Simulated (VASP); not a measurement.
**TaAl3 under changes of volume**

One of the cells (16.066 Å³/atom); the others are scaled copies at fixed shape and fractional positions:

```
Ta Al
1.0
    -1.93332    1.93332    4.29838
     1.93332   -1.93332    4.29838
     1.93332    1.93332   -4.29838
Ta Al
1 3
Cartesian
  0.0000 0.0000 4.2984
  1.9333 0.0000 2.1492
  0.0000 1.9333 2.1492
  0.0000 0.0000 0.0000
```

| Quantity | Value |
| --- | --- |
| Program | VASP 6.6.1 |
| Functional | PBE |
| Potentials or basis | VASP PAW PBE potentials, release 64 (Ta_pv, Al) |
| Cutoff | 520 eV |
| k mesh | 10 × 10 × 10 |
| Occupations | fermi-dirac, width 0.05 eV |
| Spin | no spin polarisation |

| volume (Å³/atom) | energy over the lowest point (meV/atom) | pressure (GPa) |
| --- | --- | --- |
| 14.806 | ? | ? |
| 15.121 | 18.96 | 7.8 |
| 15.436 | 6.78 | 4.6 |
| 16.066 | 0.00 | -1.0 |
| 16.381 | 4.29 | -3.4 |
| 16.696 | 13.05 | -5.5 |

What does the run at 14.806 Å³/atom give?

Energy over the lowest point 37.81 meV/atom; pressure 11.4 GPa.

Worked out: A Birch-Murnaghan fit of order 3 (a polynomial in V^(-2/3)) to the other rows has its minimum at 15.95 Å³/atom with B0 = V·E''(V) = 132 GPa and B' = 4.1 at fixed shape and positions, which overstates the stiffness. It gives 37.85 meV/atom at 14.806 Å³/atom, against the run's 37.81, and -dE/dV = 11.4 GPa, against 11.4.

Energies are extrapolated to zero smearing.

Run times: 6 timed runs behind this (PBE equation of state; inputs of 4 atoms) needed 92 s to 2 min of wall time each (median 1.8 min), on one MPI rank of AMD EPYC 9R45 (Zen 5). Launch command: `mpirun -np 1 vasp_std > vasp.out`. The hosts were shared, so the times are rough.
